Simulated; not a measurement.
**What a change of settings does to a run on BAs**

The cell is COD entry 9008833, as deposited and not checked against the literature; nothing was relaxed.

First run: DFT, PBE, all-electron PAW with datasets made for the crystal, scalar-relativistic.

Command: `dft run input.yaml --threads 1 --pin off --max-ram 2048MiB --backend cpu --events-out ev --progress --plain --runs-dir out` The run took 6.5 s on 1 thread of Arm Neoverse V2, on a shared host, peak memory 0.45 GiB.

```yaml
crystal:
  lattice:
    - [0.0, 2.3885, 2.3885]
    - [2.3885, 0.0, 2.3885]
    - [2.3885, 2.3885, 0.0]
  atoms:
    - { symbol: B, position: [0.0, 0.0, 0.0] }
    - { symbol: As, position: [0.75, 0.75, 0.75] }
kpoints:
  mp_grid: { grid: [15, 15, 15] }
scf:
  occupations: { method: fermi_dirac, width: 0.03 }
hamiltonian:
  xc: pbe
  pseudopotentials: { kind: all_electron, datasets: crystal, nuclear_model: point }
output:
  forces: true
  stress: true
  eigenvalues: true
  efg: { contact_densities: true }
```

Result: converged; pressure 2.73 GPa; gap on the k mesh 1.19 eV (the mesh can miss the band edges); 7 SCF iterations.

The input is then changed:

```diff
@@ -7,10 +7,11 @@
     - { symbol: B, position: [0.0, 0.0, 0.0] }
     - { symbol: As, position: [0.75, 0.75, 0.75] }
+  symmetry: { detect: false }
 kpoints:
-  mp_grid: { grid: [15, 15, 15] }
+  mp_grid: { grid: [5, 5, 5] }
 scf:
   occupations: { method: fermi_dirac, width: 0.03 }
 hamiltonian:
-  xc: pbe
+  xc: rpbe
   pseudopotentials: { kind: all_electron, datasets: crystal, nuclear_model: point }
 output:
```

**Question.** Predict the outcome of the changed run.

**Answer.** It converged; pressure 5.55 GPa; gap on the k mesh 1.22 eV (the mesh can miss the band edges); 7 SCF iterations.
